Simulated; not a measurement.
**InAs: the effect of functional**

InAs:

```xyz
4
Lattice="4.3114 0.0000 0.0000 -2.1557 3.7338 0.0000 0.0000 0.0000 7.0888" Properties=species:S:1:pos:R:3 pbc="T T T"
In    0.0000    2.4892    0.0042
In    2.1557    1.2446    3.5486
As    0.0000    2.4892    2.6577
As    2.1557    1.2446    6.2021
```

Measurements of this composition are mostly on another form, of space group No. 216.

Alike in all runs:

| Property | Result |
| --- | --- |
| Program | unnamed code |
| Task | band structure |
| Potentials or basis | all-electron LAPW, scalar-relativistic |
| Cutoff | 254 eV (chosen from the basis error) |
| Basis error allowed | 0.002 eV/atom |
| k mesh | 7 × 7 × 4 |
| Occupations | fermi-dirac, width 0.05 eV |
| Spin | no spin polarisation |

| functional | pressure (GPa) |
| --- | --- |
| PBEsol | -0.6 |
| LDA | ? |
| r2SCAN | 0.0 |

**Question.** What does the run with functional LDA give?

**Answer.** Pressure -2.3 GPa.

Wall time of the runs with 4 atoms in the input: LDA band structure, 18 s; PBEsol band structure, 20 s; r2SCAN band structure, 21 s. They ran on 2 threads of Intel Xeon 6975P-C (Granite Rapids). This isn't a like-for-like benchmark. The hosts were shared, so the times are rough. The program was a development build.
